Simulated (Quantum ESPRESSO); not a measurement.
MgZnO2 under changes of volume

One of the cells (9.921 Å³/atom); the others are scaled copies at fixed shape and fractional positions:

```
Zn Mg O
1.0
     1.52181    0.87862    4.94647
    -1.52181    0.87862    4.94647
     0.00000   -1.75724    4.94647
Zn Mg O
1 1 2
Direct
  0.50000 0.50000 0.50000
  0.00000 0.00000 0.00000
  0.74709 0.74709 0.74709
  0.25291 0.25291 0.25291
```

The cell comes from a database or a generator and needn't be the stable form of this composition.

* Program: Quantum ESPRESSO 7.5
* Functional: LDA
* Potentials or basis: GBRV 1.5 LDA
* Cutoff: 762 eV
* Density cutoff: 6095 eV
* k mesh: 10 × 10 × 10
* Occupations: fermi-dirac, width 0.05 eV
* Spin: no spin polarisation

```tsv
volume (Å³/atom)	energy over the lowest point (meV/atom)	pressure (GPa)	gap on the mesh (eV)
9.326	0.00	-2.6	2.77
9.524	5.17	-6.2	2.63
9.722	14.55	-9.4	2.49
9.921	27.68	-12.2	2.36
10.119	44.15	-14.8	2.23
10.318	63.60	-17.0	2.11
10.516	?	?	?
```

**Question.** What does the run at 10.516 Å³/atom give?

**Answer.** Energy over the lowest point 85.70 meV/atom; pressure -19.1 GPa; gap on the mesh 1.99 eV.

Worked out: A Birch-Murnaghan fit of order 3 (a polynomial in V^(-2/3)) to the other rows has its minimum at 9.21 Å³/atom, just outside them, with B0 = V·E''(V) = 190 GPa and B' = 4.5 at fixed shape and positions, which overstates the stiffness. It gives 85.60 meV/atom at 10.516 Å³/atom, against the run's 85.70, and -dE/dV = -18.8 GPa, against -19.1. A straight line through the other rows of the gap, of slope -6.55 eV per unit of ln V, extrapolates to 1.98 eV, against the run's 1.99.

Energies are extrapolated to zero smearing.

A mesh can miss the band edges.

Timing: 7 timed runs behind this (LDA single point; inputs of 4 atoms) needed 2.1 to 2.3 min of wall time each (median 2.1 min), on 2 MPI ranks of Intel Xeon Platinum 8259CL (Skylake/Cascade Lake). Launch command: `OMP_NUM_THREADS=1 mpirun -n 2 pw.x -nk 2 -in pw.in > pw.out`. The hosts were shared with other jobs, which can slow a run.
